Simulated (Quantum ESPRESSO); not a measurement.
# Cu (Fm-3m) in Quantum ESPRESSO: further runs, part 2 of 3

Quantum ESPRESSO 7.5.

### Step 3. Phonon dispersion, PBEsol

File pw.in:

```
&CONTROL
  calculation = 'scf'
  prefix = 'pwscf'
  outdir = './tmp'
  pseudo_dir = './pseudo'
  tprnfor = .true.
  tstress = .true.
  disk_io = 'low'
/
&SYSTEM
  ibrav = 0
  A = 2.55619101
  nat = 1
  ntyp = 1
  ecutwfc = 56
  ecutrho = 448
  nbnd = 16
  occupations = 'smearing'
  smearing = 'mv'
  degauss = 0.01469973
/
&ELECTRONS
  conv_thr = 2d-10
  electron_maxstep = 120
  mixing_beta = 0.5
/
ATOMIC_SPECIES
Cu    63.5460 cu_pbesol_v1.2.uspp.F.UPF
CELL_PARAMETERS alat
   0.0000000000    0.7071067823    0.7071067823
   0.7071067823    0.0000000000    0.7071067823
   0.7071067823    0.7071067823    0.0000000000
ATOMIC_POSITIONS alat
Cu     0.0000000000    0.0000000000    0.0000000000
K_POINTS automatic
14 14 14 0 0 0
```

File relax.in:

```
&CONTROL
  calculation = 'vc-relax'
  prefix = 'pwscf'
  outdir = './tmp'
  pseudo_dir = './pseudo'
  tprnfor = .true.
  tstress = .true.
  disk_io = 'low'
  nstep = 40
  forc_conv_thr = 0.0001
  etot_conv_thr = 1d-06
/
&SYSTEM
  ibrav = 0
  A = 2.55619101
  nat = 1
  ntyp = 1
  ecutwfc = 56
  ecutrho = 448
  nbnd = 16
  occupations = 'smearing'
  smearing = 'mv'
  degauss = 0.01469973
/
&ELECTRONS
  conv_thr = 2d-10
  electron_maxstep = 120
  mixing_beta = 0.5
/
&IONS
  ion_dynamics = 'bfgs'
/
&CELL
  cell_dynamics = 'bfgs'
  press = 0
  press_conv_thr = 0.2
/
ATOMIC_SPECIES
Cu    63.5460 cu_pbesol_v1.2.uspp.F.UPF
CELL_PARAMETERS alat
   0.0000000000    0.7071067823    0.7071067823
   0.7071067823    0.0000000000    0.7071067823
   0.7071067823    0.7071067823    0.0000000000
ATOMIC_POSITIONS alat
Cu     0.0000000000    0.0000000000    0.0000000000
K_POINTS automatic
14 14 14 0 0 0
```

File scf2.in:

```
&CONTROL
  calculation = 'scf'
  prefix = 'pwscf'
  outdir = './tmp'
  pseudo_dir = './pseudo'
  tprnfor = .true.
  tstress = .true.
  disk_io = 'low'
/
&SYSTEM
  ibrav = 0
  A = 2.5215423
  nat = 1
  ntyp = 1
  ecutwfc = 56
  ecutrho = 448
  nbnd = 16
  occupations = 'smearing'
  smearing = 'mv'
  degauss = 0.01469973
/
&ELECTRONS
  conv_thr = 1d-13
  electron_maxstep = 120
  mixing_beta = 0.5
  startingpot = 'file'
  startingwfc = 'file'
/
ATOMIC_SPECIES
Cu    63.5460 cu_pbesol_v1.2.uspp.F.UPF
CELL_PARAMETERS alat
   0.0000000000    0.7071067803    0.7071067803
   0.7071067803    0.0000000000    0.7071067803
   0.7071067803    0.7071067803    0.0000000000
ATOMIC_POSITIONS alat
Cu     0.0000000000    0.0000000000    0.0000000000
K_POINTS automatic
14 14 14 0 0 0
```

File ph.in:

```
phonon_bands of Cu
&INPUTPH
  prefix = 'pwscf'
  outdir = './tmp'
  tr2_ph = 1d-18
  fildyn = 'dyn'
  niter_ph = 90
  alpha_mix(1) = 0.4
  ldisp = .true.
  nq1 = 2
  nq2 = 2
  nq3 = 2
/
```

File q2r.in:

```
&INPUT
  fildyn = 'dyn'
  zasr = 'crystal'
  flfrc = 'fc'
/
```

File matdyn.in:

```
&INPUT
  asr = 'crystal'
  flfrc = 'fc'
  flfrq = 'freq'
  q_in_cryst_coord = .true.
  flvec = ' '
/
80
 0.0000000000  0.0000000000  0.0000000000
 0.0454545455  0.0000000000  0.0454545455
 0.0909090909  0.0000000000  0.0909090909
 0.1363636364  0.0000000000  0.1363636364
 0.1818181818  0.0000000000  0.1818181818
 0.2272727273  0.0000000000  0.2272727273
 0.2727272727  0.0000000000  0.2727272727
 0.3181818182  0.0000000000  0.3181818182
 0.3636363636  0.0000000000  0.3636363636
 0.4090909091  0.0000000000  0.4090909091
 0.4545454545  0.0000000000  0.4545454545
 0.5000000000  0.0000000000  0.5000000000
 0.5000000000  0.0500000000  0.5500000000
 0.5000000000  0.1000000000  0.6000000000
 0.5000000000  0.1500000000  0.6500000000
 0.5000000000  0.2000000000  0.7000000000
 0.5000000000  0.2500000000  0.7500000000
 0.4687500000  0.2812500000  0.7500000000
 0.4375000000  0.3125000000  0.7500000000
 0.4062500000  0.3437500000  0.7500000000
 0.3750000000  0.3750000000  0.7500000000
 0.3461538462  0.3461538462  0.6923076923
 0.3173076923  0.3173076923  0.6346153846
 0.2884615385  0.2884615385  0.5769230769
 0.2596153846  0.2596153846  0.5192307692
 0.2307692308  0.2307692308  0.4615384615
 0.2019230769  0.2019230769  0.4038461538
 0.1730769231  0.1730769231  0.3461538462
 0.1442307692  0.1442307692  0.2884615385
 0.1153846154  0.1153846154  0.2307692308
 0.0865384615  0.0865384615  0.1730769231
 0.0576923077  0.0576923077  0.1153846154
 0.0288461538  0.0288461538  0.0576923077
 0.0000000000  0.0000000000  0.0000000000
 0.0454545455  0.0454545455  0.0454545455
 0.0909090909  0.0909090909  0.0909090909
 0.1363636364  0.1363636364  0.1363636364
 0.1818181818  0.1818181818  0.1818181818
 0.2272727273  0.2272727273  0.2272727273
 0.2727272727  0.2727272727  0.2727272727
 0.3181818182  0.3181818182  0.3181818182
 0.3636363636  0.3636363636  0.3636363636
 0.4090909091  0.4090909091  0.4090909091
 0.4545454545  0.4545454545  0.4545454545
 0.5000000000  0.5000000000  0.5000000000
 0.5178571429  0.4642857143  0.5178571429
 0.5357142857  0.4285714286  0.5357142857
 0.5535714286  0.3928571429  0.5535714286
 0.5714285714  0.3571428571  0.5714285714
 0.5892857143  0.3214285714  0.5892857143
 0.6071428571  0.2857142857  0.6071428571
 0.6250000000  0.2500000000  0.6250000000
 0.5937500000  0.2500000000  0.6562500000
 0.5625000000  0.2500000000  0.6875000000
 0.5312500000  0.2500000000  0.7187500000
 0.5000000000  0.2500000000  0.7500000000
 0.5000000000  0.2750000000  0.7250000000
 0.5000000000  0.3000000000  0.7000000000
 0.5000000000  0.3250000000  0.6750000000
 0.5000000000  0.3500000000  0.6500000000
 0.5000000000  0.3750000000  0.6250000000
 0.5000000000  0.4000000000  0.6000000000
 0.5000000000  0.4250000000  0.5750000000
 0.5000000000  0.4500000000  0.5500000000
 0.5000000000  0.4750000000  0.5250000000
 0.5000000000  0.5000000000  0.5000000000
 0.4861111111  0.4861111111  0.5277777778
 0.4722222222  0.4722222222  0.5555555556
 0.4583333333  0.4583333333  0.5833333333
 0.4444444444  0.4444444444  0.6111111111
 0.4305555556  0.4305555556  0.6388888889
 0.4166666667  0.4166666667  0.6666666667
 0.4027777778  0.4027777778  0.6944444444
 0.3888888889  0.3888888889  0.7222222222
 0.3750000000  0.3750000000  0.7500000000
 0.6250000000  0.2500000000  0.6250000000
 0.5937500000  0.1875000000  0.5937500000
 0.5625000000  0.1250000000  0.5625000000
 0.5312500000  0.0625000000  0.5312500000
 0.5000000000  0.0000000000  0.5000000000
```

File matdyn_dos.in:

```
&INPUT
  asr = 'crystal'
  flfrc = 'fc'
  dos = .true.
  fldos = 'phdos'
  nk1 = 21
  nk2 = 21
  nk3 = 21
  deltaE = 1
  flvec = ' '
  flfrq = ' '
/
```

File matdyn_mesh.in:

```
&INPUT
  asr = 'crystal'
  flfrc = 'fc'
  flfrq = 'mesh'
  q_in_cryst_coord = .true.
  flvec = ' '
/
1000
 0.05000000  0.05000000  0.05000000
 0.05000000  0.05000000  0.15000000
 0.05000000  0.05000000  0.25000000
[... 997 further points of the even 10 x 10 x 10 mesh, shifted by half a step ...]
```

Potentials or basis: GBRV 1.5 PBEsol.

The run is started by

```sh
$ OMP_NUM_THREADS=1 pw.x -in pw.in > pw.out
$ OMP_NUM_THREADS=1 pw.x -in relax.in > relax.out
$ OMP_NUM_THREADS=1 pw.x -in scf2.in > scf2.out
$ OMP_NUM_THREADS=1 ph.x -in ph.in > ph.out
$ OMP_NUM_THREADS=1 q2r.x -in q2r.in > q2r.out
$ OMP_NUM_THREADS=1 matdyn.x -in matdyn.in > matdyn.out
$ OMP_NUM_THREADS=1 matdyn.x -in matdyn_dos.in > matdyn_dos.out
$ OMP_NUM_THREADS=1 matdyn.x -in matdyn_mesh.in > matdyn_mesh.out
```

pw.out:

```text
This program is part of the open-source Quantum ESPRESSO suite
     for quantum simulation of materials; please cite
         "P. Giannozzi et al., J. Phys.:Condens. Matter 21 395502 (2009);
         "P. Giannozzi et al., J. Phys.:Condens. Matter 29 465901 (2017);
         "P. Giannozzi et al., J. Chem. Phys. 152 154105 (2020);
     in publications or presentations arising from this work. More details at

     Message from routine setup:
     using ibrav=0 with symmetry is DISCOURAGED, use correct ibrav instead

     G-vector sticks info
     --------------------
     sticks:   dense  smooth     PW     G-vecs:    dense   smooth      PW
     Sum         721     361    121                12675     4573     893

     Using Slab Decomposition

     bravais-lattice index     =            0
     lattice parameter (alat)  =       4.8305  a.u.
     unit-cell volume          =      79.7006 (a.u.)^3
     number of atoms/cell      =            1
     number of atomic types    =            1
     number of electrons       =        19.00
     number of Kohn-Sham states=           16
     kinetic-energy cutoff     =      56.0000  Ry
     charge density cutoff     =     448.0000  Ry
     scf convergence threshold =      2.0E-10
     mixing beta               =       0.5000
     number of iterations used =            8  plain     mixing
     Exchange-correlation= SLA  PW   PSX  PSC
                           (   1   4  10   8   0   0   0)

     celldm(1)=   4.830501  celldm(2)=   0.000000  celldm(3)=   0.000000
     celldm(4)=   0.000000  celldm(5)=   0.000000  celldm(6)=   0.000000

     crystal axes: (cart. coord. in units of alat)
               a(1) = (   0.000000   0.707107   0.707107 )
               a(2) = (   0.707107   0.000000   0.707107 )
               a(3) = (   0.707107   0.707107   0.000000 )

     reciprocal axes: (cart. coord. in units 2 pi/alat)
               b(1) = ( -0.707107  0.707107  0.707107 )
               b(2) = (  0.707107 -0.707107  0.707107 )
               b(3) = (  0.707107  0.707107 -0.707107 )

     PseudoPot. # 1 for Cu read from file:
     cu_pbesol_v1.2.uspp.F.UPF
     Pseudo is Ultrasoft + core correction, Zval = 19.0
     Generated by new atomic code, or converted to UPF format
     Using radial grid of  867 points,  6 beta functions with:
                l(1) =   0
                l(2) =   0
                l(3) =   1
                l(4) =   1
                l(5) =   2
                l(6) =   2
     Q(r) pseudized with  8 coefficients,  rinner =    1.150   1.150   1.150
                                                       1.150   1.150

     atomic species   valence    mass     pseudopotential
     Cu               19.00    63.54600     Cu( 1.00)

     48 Sym. Ops., with inversion, found

   Cartesian axes

     site n.     atom                  positions (alat units)
         1        Cu     tau(   1) = (   0.0000000   0.0000000   0.0000000  )

     number of k points=   104  Marzari-Vanderbilt smearing, width (Ry)=  0.0147

     Number of k-points >= 100: set verbosity='high' to print them.

     Dense  grid:    12675 G-vectors     FFT dimensions: (  36,  36,  36)

     Smooth grid:     4573 G-vectors     FFT dimensions: (  24,  24,  24)

     Check: negative core charge=   -0.000002

     Initial potential from superposition of free atoms

     starting charge      18.0000, renormalised to      19.0000
     Starting wfcs are   13 randomized atomic wfcs +    3 random wfcs

     Self-consistent Calculation

     iteration #  1     ecut=    56.00 Ry     beta= 0.50
     Davidson diagonalization with overlap
     ethr =  1.00E-02,  avg # of iterations =  5.9

     total energy              =    -400.78827840 Ry
     estimated scf accuracy    <       5.42564121 Ry

     iteration #  2     ecut=    56.00 Ry     beta= 0.50
     Davidson diagonalization with overlap
     ethr =  1.00E-02,  avg # of iterations =  3.1

     total energy              =    -402.94645060 Ry
     estimated scf accuracy    <       5.85249120 Ry

     iteration #  3     ecut=    56.00 Ry     beta= 0.50
     Davidson diagonalization with overlap
     ethr =  1.00E-02,  avg # of iterations =  2.0

     total energy              =    -403.52522628 Ry
     estimated scf accuracy    <       0.30197733 Ry

     iteration #  4     ecut=    56.00 Ry     beta= 0.50
     Davidson diagonalization with overlap
     ethr =  1.59E-03,  avg # of iterations =  1.3

     total energy              =    -403.53993644 Ry
     estimated scf accuracy    <       0.11239048 Ry

     iteration #  5     ecut=    56.00 Ry     beta= 0.50
     Davidson diagonalization with overlap
     ethr =  5.92E-04,  avg # of iterations =  1.1
[... 78 lines left out ...]
     total energy              =    -403.51244701 Ry
     estimated scf accuracy    <          3.9E-09 Ry

     iteration # 17     ecut=    56.00 Ry     beta= 0.50
     Davidson diagonalization with overlap
     ethr =  1.75E-11,  avg # of iterations =  1.0

     total energy              =    -403.51244701 Ry
     estimated scf accuracy    <          3.1E-10 Ry

     iteration # 18     ecut=    56.00 Ry     beta= 0.50
     Davidson diagonalization with overlap
     ethr =  1.61E-12,  avg # of iterations =  1.4

     total energy              =    -403.51244701 Ry
     estimated scf accuracy    <          2.2E-10 Ry

     iteration # 19     ecut=    56.00 Ry     beta= 0.50
     Davidson diagonalization with overlap
     ethr =  1.15E-12,  avg # of iterations =  1.7

     End of self-consistent calculation

     Number of k-points >= 100: set verbosity='high' to print the bands.

     the Fermi energy is    15.8320 ev

!    total energy              =    -403.51244701 Ry
     estimated scf accuracy    <          4.9E-11 Ry
     smearing contrib. (-TS)   =       0.00014483 Ry
     internal energy E=F+TS    =    -403.51259185 Ry

     The total energy is F=E-TS. E is the sum of the following terms:
     one-electron contribution =    -268.19152511 Ry
     hartree contribution      =     145.35545755 Ry
     xc contribution           =     -38.39164644 Ry
     ewald contribution        =    -242.28487785 Ry

     convergence has been achieved in  19 iterations

     Forces acting on atoms (cartesian axes, Ry/au):

     atom    1 type  1   force =     0.00000000    0.00000000    0.00000000

     Total force =     0.000000     Total SCF correction =     0.000000

     Computing stress (Cartesian axis) and pressure

          total   stress  (Ry/bohr**3)                   (kbar)     P=      -64.28
  -0.00043696  -0.00000000  -0.00000000          -64.28       -0.00       -0.00
  -0.00000000  -0.00043696  -0.00000000           -0.00      -64.28       -0.00
  -0.00000000  -0.00000000  -0.00043696           -0.00       -0.00      -64.28

=------------------------------------------------------------------------------=
   JOB DONE.
=------------------------------------------------------------------------------=
```

Results:

| Property | Result |
| --- | --- |
| Free energy | -5490.0752 eV |
| Relaxed volume | 11.34 Å³/atom |
| Relaxed cell | a = 2.522 Å, b = 2.522 Å, c = 2.522 Å, α = 60.00°, β = 60.00°, γ = 60.00° |
| Space group after relaxing (to 0.05 Å) | Fm-3m (No. 225) |
| Pressure after relaxing | -0.2 GPa |
| Band gap on the k mesh | none (metal or under the smearing width) |
| Highest phonon frequency | 264 cm⁻¹ |
| Zero-point energy | 0.032 eV/atom |

Step by step:
```tsv
step	energy change (eV)	largest force (eV/Å)	pressure (GPa)	volume (Å³)
1	0.0000	0.0000	-6.43	11.81
2	-0.0096	0.0000	-1.29	11.43
3	-0.0100	0.0000	0.02	11.34
4	-0.0100	0.0000	0.00	11.34
```

Final structure:
```yaml
crystal:
  lattice:
    - [0.00000, 1.78300, 1.78300]
    - [1.78300, 0.00000, 1.78300]
    - [1.78300, 1.78300, 0.00000]
  atoms:
    - { symbol: Cu, position: [0.00000, 0.00000, 0.00000] }
```

Phonon frequencies in cm⁻¹ (negative: imaginary):
| q point | frequencies |
| --- | --- |
| (0.000, 0.000, 0.000) | 0 0 0 |
| (0.318, 0.000, 0.318) | 151 151 218 |
| (0.500, 0.150, 0.650) | 180 199 245 |
| (0.346, 0.346, 0.692) | 156 222 228 |
| (0.144, 0.144, 0.288) | 73 112 168 |
| (0.091, 0.091, 0.091) | 34 34 74 |
| (0.409, 0.409, 0.409) | 117 117 254 |
| (0.589, 0.321, 0.589) | 151 199 242 |
| (0.500, 0.275, 0.725) | 177 221 225 |
| (0.500, 0.450, 0.550) | 127 135 262 |
| (0.431, 0.431, 0.639) | 142 178 250 |
| (0.562, 0.125, 0.562) | 175 190 253 |

Phonon frequencies at the corners of the path (cm⁻¹, interpolated; i marks imaginary ones):
| point | frequencies |
| --- | --- |
| Γ | 0 0 0 |
| X | 179 179 259 |
| W | 180 223 223 |
| K | 164 213 239 |
| L | 122 122 264 |
| U | 164 213 239 |

Phonon states per cell in windows of 20 cm⁻¹ (negative: imaginary):
```csv
from (cm⁻¹),total
0,0.00
20,0.01
40,0.03
60,0.06
80,0.11
100,0.20
120,0.39
140,0.44
160,0.47
180,0.28
200,0.25
220,0.37
240,0.38
260,0.01
```

Harmonic thermodynamics per atom at this volume (zero-point energy 32.5 meV, Debye temperature from the second moment 338 K):
| T (K) | free energy (meV) | entropy (k_B) | heat capacity Cv (k_B) |
| --- | --- | --- | --- |
| 50 | 32.2 | 0.24 | 0.66 |
| 100 | 29.4 | 1.10 | 1.82 |
| 200 | 12.7 | 2.67 | 2.62 |
| 298.15 | -14.7 | 3.76 | 2.82 |
| 500 | -94.2 | 5.25 | 2.93 |
| 800 | -249.3 | 6.64 | 2.97 |

Caveat: the q mesh is small, so phonon branches between its points and thermal values are rough.

(Continued in part 3 of 3.)
